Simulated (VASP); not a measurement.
# SnS in VASP: further runs

The runs below take SnS through single point, relaxation of the atoms, with PBEsol.

Program: VASP 6.6.1. These are calculated values, not measurements. Logs are shortened: lines on timing, memory, paths and dates and some standing lists are left out, and cuts for length are marked.

**1. Starting point**

The cell holds a slab with vacuum, 12 atoms: a = 3.986 Å, b = 4.230 Å, c = 29.022 Å, α = 90.00°, β = 90.00°, γ = 90.00°.

**2. Single point, PBEsol**

Contents of INCAR:

```
ALGO = Fast ; DIPOL = 0.5 0.5 0.500
EDIFF = 1E-6 ; ENCUT = 520
GGA = PS ; ICORELEVEL = 1
IDIPOL = 3 ; ISIF = 2
ISMEAR = 0 ; KPAR = 4
LASPH = T ; LCHARG = F
LDIPOL = T ; LREAL = F
LVACPOTAV = T ; LVHAR = T
LWAVE = F ; NELM = 80
PREC = Accurate ; SIGMA = 0.03
```

Contents of KPOINTS:

```
k-points
0
Gamma
  7 6 1
```

Contents of POSCAR:

```
SnS
1.0
    3.9856080000      0.0000000000      0.0000000000
    0.0000000000      4.2298580000      0.0000000000
    0.0000000000      0.0000000000     29.0217675300
Sn S
6 6
Direct
    0.7500000000      0.8900090000      0.2584267100
    0.2500000000      0.3900090000      0.3590247400
    0.7500000000      0.6099910000      0.4497009900
    0.2500000000      0.1099910000      0.5502990100
    0.7500000000      0.8900090000      0.6409752600
    0.2500000000      0.3900090000      0.7415732900
    0.2500000000      0.4743740000      0.2692264400
    0.7500000000      0.9743740000      0.3482250100
    0.2500000000      0.0256260000      0.4605007100
    0.7500000000      0.5256260000      0.5394992900
    0.2500000000      0.4743740000      0.6517749900
    0.7500000000      0.9743740000      0.7307735600
```

Potentials or basis: VASP PAW PBE potentials, release 64 (Sn_d, S).

The run is started by

```sh
> cat potpaw_PBE.64/Sn_d/POTCAR potpaw_PBE.64/S/POTCAR > POTCAR
> mpirun -np 4 vasp_std > vasp.out
```

OUTCAR:

```text
EDIFF = 1E-6
   ENCUT = 520
   GGA = PS
   ISIF = 2
   ISMEAR = 0
   LASPH = T
   LREAL = F
   NELM = 80
   PREC = Accurate

 ion  position               nearest neighbor table
   1  0.750  0.890  0.258-   8 2.63   7 2.68   7 2.68   7 3.19   7 3.19
   2  0.250  0.390  0.359-   7 2.63   8 2.68   8 2.68   8 3.19   8 3.19   3 3.43   3 3.43
   3  0.750  0.610  0.450-  10 2.63   9 2.68   9 2.68   9 3.19   9 3.19   2 3.43   2 3.43
   4  0.250  0.110  0.550-   9 2.63  10 2.68  10 2.68  10 3.19  10 3.19   5 3.43   5 3.43
   5  0.750  0.890  0.641-  12 2.63  11 2.68  11 2.68  11 3.19  11 3.19   4 3.43   4 3.43
   6  0.250  0.390  0.742-  11 2.63  12 2.68  12 2.68  12 3.19  12 3.19
   7  0.250  0.474  0.269-   2 2.63   1 2.68   1 2.68   1 3.19   1 3.19
   8  0.750  0.974  0.348-   1 2.63   2 2.68   2 2.68   2 3.19   2 3.19
   9  0.250  0.026  0.461-   4 2.63   3 2.68   3 2.68   3 3.19   3 3.19
  10  0.750  0.526  0.539-   3 2.63   4 2.68   4 2.68   4 3.19   4 3.19
  11  0.250  0.474  0.652-   6 2.63   5 2.68   5 2.68   5 3.19   5 3.19
  12  0.750  0.974  0.731-   5 2.63   6 2.68   6 2.68   6 3.19   6 3.19

  LATTYP: Found a simple orthorhombic cell.
 ALAT       =     3.9856080000
 B/A-ratio  =     1.0612829962
 C/A-ratio  =     7.2816412276

  Lattice vectors:

 A1 = (   3.9856080000,   0.0000000000,   0.0000000000)
 A2 = (   0.0000000000,   4.2298580000,   0.0000000000)
 A3 = (   0.0000000000,   0.0000000000,  29.0217675300)

Analysis of symmetry for initial positions (statically):
=====================================================================
 Subroutine PRICEL returns:
 Original cell was already a primitive cell.

 Routine SETGRP: Setting up the symmetry group for a
 simple orthorhombic supercell.

 Subroutine GETGRP returns: Found  4 space group operations
 (whereof  1 operations were pure point group operations)
 out of a pool of  8 trial point group operations.

The static configuration has the point symmetry C_1 .
 The point group associated with its full space group is C_2v.

Analysis of symmetry for dynamics (positions and initial velocities):
=====================================================================
 Subroutine PRICEL returns:
 Original cell was already a primitive cell.

 Routine SETGRP: Setting up the symmetry group for a
 simple orthorhombic supercell.

 Subroutine GETGRP returns: Found  4 space group operations
 (whereof  1 operations were pure point group operations)
 out of a pool of  8 trial point group operations.

The dynamic configuration has the point symmetry C_1 .
 The point group associated with its full space group is C_2v.

 Subroutine INISYM returns: Found  4 space group operations
 (whereof  1 operations are pure point group operations),
 and found     1 'primitive' translations

----------------------------------------------------------------------------------------

                                     Primitive cell

  volume of cell :     489.2651

  direct lattice vectors                    reciprocal lattice vectors
     3.985608000  0.000000000  0.000000000     0.250902748  0.000000000  0.000000000
     0.000000000  4.229858000  0.000000000     0.000000000  0.236414556  0.000000000
     0.000000000  0.000000000 29.021767530     0.000000000  0.000000000  0.034456895

  length of vectors
     3.985608000  4.229858000 29.021767530     0.250902748  0.236414556  0.034456895

  position of ions in fractional coordinates (direct lattice)
     0.750000000  0.890009000  0.258426710
     0.250000000  0.390009000  0.359024740
     0.750000000  0.609991000  0.449700990
     0.250000000  0.109991000  0.550299010
     0.750000000  0.890009000  0.640975260
     0.250000000  0.390009000  0.741573290
     0.250000000  0.474374000  0.269226440
     0.750000000  0.974374000  0.348225010
     0.250000000  0.025626000  0.460500710
     0.750000000  0.525626000  0.539499290
     0.250000000  0.474374000  0.651774990
     0.750000000  0.974374000  0.730773560

  ion indices of the primitive-cell ions
   primitive index   ion index
                 1           1
                 2           2
                 3           3
                 4           4
                 5           5
                 6           6
                 7           7
                 8           8
                 9           9
                10          10
                11          11
                12          12

----------------------------------------------------------------------------------------

 KPOINTS: k-points

Automatic generation of k-mesh.
 Grid dimensions read from file:
 generate k-points for:    7    6    1

 Generating k-lattice:

  Cartesian coordinates                     Fractional coordinates (reciprocal lattice)
     0.035843250  0.000000000  0.000000000     0.142857143  0.000000000  0.000000000
     0.000000000  0.039402426  0.000000000     0.000000000  0.166666667  0.000000000
     0.000000000  0.000000000  0.034456895     0.000000000  0.000000000  1.000000000

  Length of vectors
     0.035843250  0.039402426  0.034456895

  Shift w.r.t. Gamma in fractional coordinates (k-lattice)
     0.000000000  0.000000000  0.000000000

 Subroutine IBZKPT returns following result:
 ===========================================

 Found     16 irreducible k-points:

 Following reciprocal coordinates:
            Coordinates               Weight
  0.000000  0.000000  0.000000      1.000000
  0.142857  0.000000  0.000000      2.000000
  0.285714  0.000000  0.000000      2.000000
  0.428571  0.000000  0.000000      2.000000
  0.000000  0.166667  0.000000      2.000000
  0.142857  0.166667  0.000000      4.000000
[... 8 lines left out ...]
  0.285714  0.500000  0.000000      2.000000
  0.428571  0.500000  0.000000      2.000000
   k-points           NKPTS =     16   k-points in BZ     NKDIM =     16   number of bands    NBANDS=     72
   number of dos      NEDOS =    301   number of ions     NIONS =     12
   total plane-waves  NPLWV = 207360
   dimension x,y,z NGX =    30 NGY =   32 NGZ =  216
   dimension x,y,z NGXF=    60 NGYF=   64 NGZF=  432
   ions per type =               6   6
   NGX,Y,Z   is equivalent  to a cutoff of  12.51, 12.58, 12.37 a.u.
   NGXF,Y,Z  is equivalent  to a cutoff of  25.03, 25.15, 24.75 a.u.
 SYSTEM =  unknown system
   PREC   = accura    normal or accurate (medium, high low for compatibility)
   ISTART =      0    job   : 0-new  1-cont  2-samecut
   ICHARG =      2    charge: 1-file 2-atom 10-const
   ISPIN  =      1    spin polarized calculation?
   LNONCOLLINEAR =      F non collinear calculations
   LSORBIT =      F    spin-orbit coupling
   LASPH  =      T    aspherical Exc in radial PAW
   ENCUT  =  520.0 eV  38.22 Ry    6.18 a.u.   7.41  7.86 53.96*2*pi/ulx,y,z
   NELM   =     80;   NELMIN=  2; NELMDL= -5     # of ELM steps
   EDIFF  = 0.1E-05   stopping-criterion for ELM
   LREAL  =      F    real-space projection
   EDIFFG = 0.1E-04   stopping-criterion for IOM
   NSW    =      0    number of steps for IOM
   IBRION =     -1    ionic relax: 0-MD 1-quasi-New 2-CG
   NFREE  =      0    steps in history (QN), initial steepest desc. (CG)
   ISIF   =      2    stress and relaxation
   ISYM   =      2    0-nonsym 1-usesym 2-fastsym
   POTIM  = 0.5000    time-step for ionic-motion
   TEBEG  =    0.0;   TEEND  =   0.0 temperature during run
   PSTRESS=    0.0 pullay stress
   NELECT =     120.0000    total number of electrons
   NUPDOWN=      -1.0000    fix difference up-down
   EMIN   =  10.00;   EMAX   =-10.00  energy-range for DOS
   EFERMI =   0.00;   METHOD = LEGACY
   ISMEAR =     0;   SIGMA  =   0.03  broadening in eV -4-tet -1-fermi 0-gaus
   EFERMI_NEDOS =   21; number of points for ismear=-14 and -15
   IALGO  =     68    algorithm
   IMIX   =      4    mixing-type and parameters
     AMIX     =   0.40;   BMIX     =  1.00
     AMIX_MAG =   1.60;   BMIX_MAG =  1.00
  volume/ion in A,a.u.               =      40.77       275.14
  Fermi-wavevector in a.u.,A,eV,Ry     =   1.024756  1.936508 14.287818  1.050125
  Thomas-Fermi vector in A             =   2.158560
   LORBIT       =      0    0 simple, 1 ext, 2 COOP (PROOUT), +10 PAW based schemes
   GGA     = PS    functional components
   LHFCALC =     F    Hartree Fock is set to
   AEXX    =    0.0000 exact exchange contribution
   IVDW    =     0    specifies the selected vdW correction
   LEPSILON=     F    determine dielectric tensor
   LRPA    =     F    only Hartree local field effects (RPA)
 non-spin polarized calculation
 RMM-DIIS sequential band-by-band and
 Gauss-broadening in eV      SIGMA  =   0.03
  energy-cutoff  :      520.00
  volume of cell :      489.27
 maximum number of plane-waves:     13272
 NGX is ok and might be reduce to    30
   NGX = 15   NGY = 15   NGZ =107

 dipolmoment           0.000000      0.000000      0.000000 electrons x Angstroem

 number of electron     120.0000028 magnetization

 dipolmoment           0.000000      0.000000     -0.000000 electrons x Angstroem

 Free energy of the ion-electron system (eV)
  ---------------------------------------------------
  ext. energy  EPLUGINS =         0.00000000
  ---------------------------------------------------
  free energy    TOTEN  =       -57.17358775 eV

  energy without entropy =      -57.17358775  energy(sigma->0) =      -57.17358775

 the core state eigenenergies are
   1-  1s -29000.8286  2s  -4372.2921  2p  -3923.9182  3s   -838.4818  3p   -692.0300
       3d   -466.7461  4s   -127.3350  4p    -83.1080
   2-  1s -29000.8158  2s  -4372.2779  2p  -3923.9037  3s   -838.4740  3p   -692.0221
       3d   -466.7375  4s   -127.3373  4p    -83.1115
   3-  1s -29000.8495  2s  -4372.3113  2p  -3923.9372  3s   -838.5073  3p   -692.0554
       3d   -466.7707  4s   -127.3703  4p    -83.1445
   4-  1s -29000.8495  2s  -4372.3113  2p  -3923.9372  3s   -838.5073  3p   -692.0554
       3d   -466.7707  4s   -127.3703  4p    -83.1445
   5-  1s -29000.8158  2s  -4372.2779  2p  -3923.9037  3s   -838.4740  3p   -692.0221
       3d   -466.7375  4s   -127.3373  4p    -83.1115
   6-  1s -29000.8286  2s  -4372.2921  2p  -3923.9182  3s   -838.4818  3p   -692.0300
       3d   -466.7461  4s   -127.3350  4p    -83.1080
   7-  1s  -2397.5016  2s   -203.5602  2p   -148.3347
   8-  1s  -2397.6426  2s   -203.6934  2p   -148.4686
   9-  1s  -2397.6356  2s   -203.6886  2p   -148.4637
  10-  1s  -2397.6356  2s   -203.6886  2p   -148.4637
  11-  1s  -2397.6426  2s   -203.6934  2p   -148.4686
  12-  1s  -2397.5016  2s   -203.5602  2p   -148.3347

 E-fermi :   2.0471     XC(G=0):  -6.2967

 val. band max:        1.8659794799   @ k =   0.0000   0.5000   0.0000
 cond. band min:       2.7871923377   @ k =   0.0000   0.0000   0.0000
 fundamental gap:      0.9212128578
 Fermi energy:         2.0470759251

 k-point     1 :       0.0000    0.0000    0.0000
  band No.  band energies     occupation
      1     -19.3473      2.00000
      2     -19.3296      2.00000
      3     -19.3216      2.00000
      4     -19.3175      2.00000
      5     -19.3132      2.00000
      6     -19.3119      2.00000
[... 64 lines left out ...]
     71       6.1141      0.00000
     72       6.5225      0.00000

 k-point     2 :       0.1429    0.0000    0.0000
  band No.  band energies     occupation
      1     -19.3412      2.00000
      2     -19.3239      2.00000
      3     -19.3211      2.00000
      4     -19.3194      2.00000
      5     -19.3150      2.00000
      6     -19.3090      2.00000
[... 1042 lines left out ...]
 k-point    16 :       0.4286    0.5000    0.0000
  band No.  band energies     occupation
      1     -19.3537      2.00000
      2     -19.3537      2.00000
      3     -19.3273      2.00000
      4     -19.3273      2.00000
      5     -19.3111      2.00000
      6     -19.3111      2.00000
[... 64 lines left out ...]
     71       6.5295      0.00000
     72       6.5304      0.00000

------------------------ aborting loop because EDIFF is reached ----------------------------------------

  FORCE on cell =-STRESS in cart. coord.  units (eV):
  Direction    XX          YY          ZZ          XY          YZ          ZX
  --------------------------------------------------------------------------------------
  -------------------------------------------------------------------------------------
  Total       -0.1294280     -0.0885938     -1.6160980      0.0000000      0.0000000      0.0000000
  in kB       -0.4238328     -0.2901146     -5.2921732      0.0000000      0.0000000      0.0000000
  external PRESSURE =      -2.0020402 kB  Pullay stress =       0.0000000 kB

 VOLUME and BASIS-vectors are now :
 -----------------------------------------------------------------------------
  energy-cutoff  :      520.00
  volume of cell :      489.27
      direct lattice vectors                 reciprocal lattice vectors
     3.985608000  0.000000000  0.000000000     0.250902748  0.000000000  0.000000000
     0.000000000  4.229858000  0.000000000     0.000000000  0.236414556  0.000000000
     0.000000000  0.000000000 29.021767530     0.000000000  0.000000000  0.034456895

 POSITION                                       TOTAL-FORCE (eV/Angst)
 -----------------------------------------------------------------------------------
      2.98921      3.76461      7.50000        -0.000000      0.108932      0.198076
      0.99640      1.64968     10.41953         0.000000      0.038845     -0.085420
      2.98921      2.58018     13.05112         0.000000      0.001638     -0.003240
      0.99640      0.46525     15.97065         0.000000      0.001638      0.003240
      2.98921      3.76461     18.60223        -0.000000      0.038845      0.085420
      0.99640      1.64968     21.52177        -0.000000      0.108932     -0.198076
      0.99640      2.00653      7.81343        -0.000000     -0.087357      0.056825
      2.98921      4.12146     10.10611        -0.000000     -0.046751     -0.152560
      0.99640      0.10839     13.36454        -0.000000     -0.015307     -0.000295
      2.98921      2.22332     15.65722        -0.000000     -0.015307      0.000295
      0.99640      2.00653     18.91566        -0.000000     -0.046751      0.152560
      2.98921      4.12146     21.20834        -0.000000     -0.087357     -0.056825
 -----------------------------------------------------------------------------------
    total drift:                                0.000000      0.000157     -0.000002

  FREE ENERGIE OF THE ION-ELECTRON SYSTEM (eV)
  ---------------------------------------------------
  free  energy   TOTEN  =       -57.1735877519 eV

  energy  without entropy=      -57.1735877519  energy(sigma->0) =      -57.17358775

 vacuum level on the upper side and lower side of the slab         6.218         6.218
```

Run time: 3.3 min. Hardware: 4 MPI ranks of Intel Xeon 6975P-C (Granite Rapids), shared host; peak memory 0.71 GiB.

Results:

```
Free energy                            : -57.1736 eV
Largest force                          : 0.226 eV/Å
Band gap on the k mesh                 : 0.92 eV, indirect (least direct gap 1.31 eV)
Ionisation potential of the upper face : 4.35 eV
```

Forces in eV/Å, atoms in the order of the input:
```
Sn   0.000  0.109  0.198
Sn   0.000  0.039 -0.085
Sn   0.000  0.002 -0.003
Sn   0.000  0.002  0.003
Sn   0.000  0.039  0.085
Sn   0.000  0.109 -0.198
S    0.000 -0.087  0.057
S    0.000 -0.047 -0.153
S    0.000 -0.015  0.000
S    0.000 -0.015  0.000
S    0.000 -0.047  0.153
S    0.000 -0.087 -0.057
```

Core levels (eV, on the scale of the bands):
| atom | levels |
| --- | --- |
| 1 Sn | 1s -29000.8, 2s -4372.3, 2p -3923.9, 3s -838.5, 3p -692.0, 3d -466.7, 4s -127.3, 4p -83.1 |
| 2 Sn | 1s -29000.8, 2s -4372.3, 2p -3923.9, 3s -838.5, 3p -692.0, 3d -466.7, 4s -127.3, 4p -83.1 |
| 3 Sn | 1s -29000.8, 2s -4372.3, 2p -3923.9, 3s -838.5, 3p -692.1, 3d -466.8, 4s -127.4, 4p -83.1 |
| 4 Sn | 1s -29000.8, 2s -4372.3, 2p -3923.9, 3s -838.5, 3p -692.1, 3d -466.8, 4s -127.4, 4p -83.1 |
| 5 Sn | 1s -29000.8, 2s -4372.3, 2p -3923.9, 3s -838.5, 3p -692.0, 3d -466.7, 4s -127.3, 4p -83.1 |
| 6 Sn | 1s -29000.8, 2s -4372.3, 2p -3923.9, 3s -838.5, 3p -692.0, 3d -466.7, 4s -127.3, 4p -83.1 |

Caveat: the PAW data sets were made with another functional, which shifts forces and pressure a little; spin-orbit coupling is left out, which moves the levels of the heavy elements.

[end of part 1 of 2]
